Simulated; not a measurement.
A 6-atom cell of CaBr2 (P4_2/mnm) from a materials database, relaxed with r2SCAN. Space group P4_2/mnm (No. 136), tetragonal; conventional cell a = 6.810 Å, c = 4.359 Å, 33.69 Å³ an atom. Ca has 6 Br at 2.90–2.91 Å; Br has 3 Ca at 2.90–2.91 Å.

The axes x, y and z are those of this cell:
```xyz
6
Lattice="6.8104 0.0000 0.0000 0.0000 6.8104 0.0000 0.0000 0.0000 4.3585" Properties=species:S:1:pos:R:3 pbc="T T T"
Ca    0.0000    0.0000    0.0000
Ca    3.4052    3.4052    2.1793
Br    5.4612    1.3492    2.1793
Br    4.7544    4.7544    0.0000
Br    2.0560    2.0560    0.0000
Br    1.3492    5.4612    2.1793
```

Unstrained: PBE gives a direct gap of 4.437 eV at Γ. With r2SCAN the gap is 4.996 eV and direct, at Γ. The HSE06 gap is direct at Γ: 5.746 eV. Meshes: PBE 4×4×6, r2SCAN 4×4×6, HSE06 2×2×4. Strains are changes of length per length. After each strain the atoms were relaxed again with r2SCAN in this cell and within any symmetry left, so distortions that break it or need a larger cell weren't tested; points keep the names that they have in the unstrained zone. Calculated for a static, non-magnetic cell.

Problem. Apply biaxial -5.31 % in x and y, z held. How far does the gap move, against the unstrained cell?

Solution. PBE: the gap goes from 4.437 to 4.476 eV (+0.039 eV). r2SCAN: the gap goes from 4.996 to 5.020 eV (+0.024 eV). HSE06: the gap goes from 5.746 to 5.811 eV (+0.065 eV). The r2SCAN energy rises by 43.8 meV an atom.

Problem. Estimate what isotropic +4.12 % on every length does to the gap.

Solution. PBE: the gap goes from 4.437 to 4.180 eV (-0.257 eV). r2SCAN: the gap goes from 4.996 to 4.883 eV (-0.113 eV). HSE06: the gap goes from 5.746 to 5.340 eV (-0.406 eV). The r2SCAN energy rises by 39.9 meV an atom.

Problem. Apply epitaxial -0.32 % in the xy plane, free normal strain +0.19 %. How far does the gap move, against the unstrained cell?

Solution. PBE: the gap goes from 4.437 to 4.441 eV (+0.004 eV). r2SCAN: the gap goes from 4.996 to 4.999 eV (+0.003 eV). HSE06: the gap goes from 5.746 to 5.756 eV (+0.010 eV). The r2SCAN energy rises by 0.1 meV an atom.

The runs are scalar-relativistic, without spin-orbit coupling.

The meshes of the hybrids are coarse, so their gaps aren't converged to the digits shown.

Wall time of the runs with 6 atoms in the input: PBE single point (4 runs), 2.7 to 3.5 s each; r2SCAN single point (4 runs), 5.6 to 8 s each; HSE06 single point (4 runs), 33 to 42 s each. They ran on 4 threads of Arm Neoverse V1. Launch command: `dft run input.yaml --threads 4 --pin off --max-ram 4608MiB --backend cpu --events-out ev --progress --plain --runs-dir out`. This isn't a like-for-like benchmark. The hosts were shared with other jobs. The program was a development build.
